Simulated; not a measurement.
Stoichiometric slabs of GePt (Pnma (No. 62)), cut along different planes. They are 7 to 11 Å thick, cut from the relaxed bulk and then relaxed; γ is the mean of both faces, φ the top face's.

```yaml
crystal:
  lattice:
    - [5.74060, 0.00000, 0.00000]
    - [0.00000, 3.70034, 0.00000]
    - [0.00000, 0.00000, 6.09244]
  atoms:
    - { symbol: Ge, position: [0.81516, 0.75000, 0.58802] }
    - { symbol: Ge, position: [0.18484, 0.25000, 0.41198] }
    - { symbol: Ge, position: [0.68484, 0.25000, 0.08802] }
    - { symbol: Ge, position: [0.31516, 0.75000, 0.91198] }
    - { symbol: Pt, position: [0.99924, 0.75000, 0.19116] }
    - { symbol: Pt, position: [0.00076, 0.25000, 0.80884] }
    - { symbol: Pt, position: [0.50076, 0.25000, 0.69116] }
    - { symbol: Pt, position: [0.49924, 0.75000, 0.30884] }
```

Level of theory: DFT PBEsol, scalar-relativistic, plane waves, PAW. Cutoff 420 eV, k spacing 0.19 to 0.25 Å⁻¹, dipole correction; spin where the bulk is magnetic.

```csv
slab,cell (Å²),γ as cut (J/m²),γ relaxed (J/m²),φ (eV)
"(010), GePt/GePt",35.0,1.59,1.41,4.95
"(100), Pt/Ge",22.5,1.82,1.53,5.29
"(001), Pt/Pt",21.2,2.26,1.81,4.76
```

Q: Estimate γ for (001), Ge/Ge (cell 21.2 Å², bulk gap 0.0 eV).

A: 1.54 J/m² as cut and 1.37 J/m² relaxed, the lowest of the 4.

Q: Which of these faces must appear on a crystal's equilibrium shape?

A: By Wulff's rule each face lies at a distance from the centre in proportion to its γ, so the lowest, (001), Ge/Ge at 1.37 J/m², lies nearest and is sure to appear among those computed; areas also depend on angles and on how many equivalent faces there are.

Where a slab's two faces differ, γ is their mean, each face has its own, which moves with the chemical potentials, and such polar cuts usually reconstruct, which these small cells can't show; the order above holds for the means.

Spin-orbit coupling is left out, which matters for the bands of heavy elements.

Cost: 14 of the runs behind this took 0.92 s to 14 min of wall time each (median 97 s), on 2 to 4 threads of various AMD EPYC, Arm Neoverse and Intel Xeon processors (where recorded). For example: PBEsol single point (7 runs, 8 to 20 atoms), 11 s to 2.7 min each on 2 to 4 threads; PBEsol cell relaxation (8 atoms), 95 s on 4 threads; PBEsol relaxation (4 runs, 16 to 20 atoms), 7.4 to 14 min each on 2 to 4 threads. This isn't a like-for-like benchmark. Some hosts were shared, and the program was a development build.
